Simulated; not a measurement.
## Ge: strain energy, fitted

Ge, P6_3/mmc, a = 4.058 Å, c = 6.693 Å. This isn't the element's structure at ambient conditions. The program: PBE, PAW, 420 eV, Γ-centred 15×15×8 mesh on 4 atoms, Gaussian smearing 0.10 eV; no spin polarisation. Series: equal strain along all axes, cell held, atoms relaxed; x is the strain in per cent. y is the free energy over the unstrained cell, V0 = 23.863 Å³/atom.

```tsv
x (%)	y (meV/atom)
-4.5	95.71
-3.0	40.05
-1.5	9.44
0.0	0.00
1.5	8.53
3.0	?
4.5	68.55
```

Question: Fit y = c2 x² + c3 x³ to the other rows, turn c2 into a modulus, and predict the missing energy.

Answer: Least squares on the rows shown. y = 4.0506 x² − 0.14834 x³. In eV per unit strain² c2 is 40.51; the stiffness is B for this strain (E = 9/2 B V0 ε², shape held): 2 × 40.51 × 160.2 / (9 × 23.863) = 60 GPa. At x = 3.0 the fit asked for gives 32.45 meV/atom. The run gave 32.20 meV/atom, so the fit is 0.25 meV/atom too high, within twice the rms miss on the fitted rows (0.22 meV/atom).

Cost: 8 of the runs behind this (inputs of 4 atoms) needed 9.9 to 26 s of wall time each (median 19 s), on one thread of Intel Xeon 6975P-C (Granite Rapids). The hosts were shared, and the program was a development build.
